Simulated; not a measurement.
InGaP₂ (R3m) from a database structure was relaxed with 3 functionals, cell and atoms free, the symmetry of the start kept (meshes: PBE 6×6×6, r2SCAN 6×6×6, PBEsol 6×6×6). (Simulation; spin polarisation is off.)

The r2SCAN result:
```cif
data_structure
_symmetry_space_group_name_H-M 'R3m:H'
_symmetry_Int_Tables_number 160
_cell_length_a 4.0148
_cell_length_b 4.0148
_cell_length_c 19.7546
_cell_angle_alpha 90.000
_cell_angle_beta 90.000
_cell_angle_gamma 120.000
_cell_volume 275.76
loop_
_atom_site_label
_atom_site_type_symbol
_atom_site_symmetry_multiplicity
_atom_site_Wyckoff_symbol
_atom_site_fract_x
_atom_site_fract_y
_atom_site_fract_z
_atom_site_occupancy
In1 In 3 a 0.33333 0.66667 0.16609 1
Ga1 Ga 3 a 0.66667 0.33333 0.33311 1
P1 P 3 a 0.66667 0.33333 0.21401 1
P2 P 3 a 0.33333 0.66667 0.03679 1
```

It is trigonal, R3m (No. 160); conventional cell a = 4.015 Å, c = 19.755 Å, 22.98 Å³ an atom. In has 4 P at 2.50–2.55 Å; Ga has 4 P at 2.35–2.43 Å; P has 1 Ga at 2.35 Å and 3 In at 2.50 Å; P has 3 Ga at 2.43 Å and 1 In at 2.55 Å.

Question: Order the functionals by the relaxed volume, smallest first.
A. PBEsol
B. PBE
C. r2SCAN

Answer: A (22.72 Å³/atom), C (22.98 Å³/atom), B (23.64 Å³/atom).

Question: What lattice does PBEsol give?

Answer: a = 4.001 Å, c = 19.669 Å; the volume differs by -1.1 % from r2SCAN's. In has 4 P at 2.49–2.54 Å; Ga has 4 P at 2.35–2.42 Å; P has 1 Ga at 2.35 Å and 3 In at 2.49 Å (further sites aren't listed).

Question: What lattice does PBE give?

Answer: a = 4.055 Å, c = 19.921 Å; the volume differs by +2.9 % from r2SCAN's. In is surrounded by 4 P at 2.53–2.58 Å; Ga is surrounded by 4 P at 2.38–2.45 Å; P is surrounded by 1 Ga at 2.38 Å and 3 In at 2.53 Å (further sites aren't listed).

Question: Held at the r2SCAN cell, what mean stress does PBE find, and does its sign point to its own minimum?

Answer: Yes. PBE +2.00 GPa, and its relaxed volume is +2.9 % from r2SCAN's. Compression counts positive, so a positive stress asks for a larger cell.

Wall-clock times with 4 atoms in the input: PBE relaxation, 23 s; PBE band structure, 24 s; PBEsol relaxation, 27 s; r2SCAN relaxation, 74 s. They ran on 2 threads of Arm Neoverse N1. Launch command: `dft run input.yaml --threads 2 --pin off --max-ram 2211MiB --backend cpu --events-out ev --progress --plain --runs-dir out`. Each time covers all that its run computed. The hosts were shared with other jobs. The program was a development build.
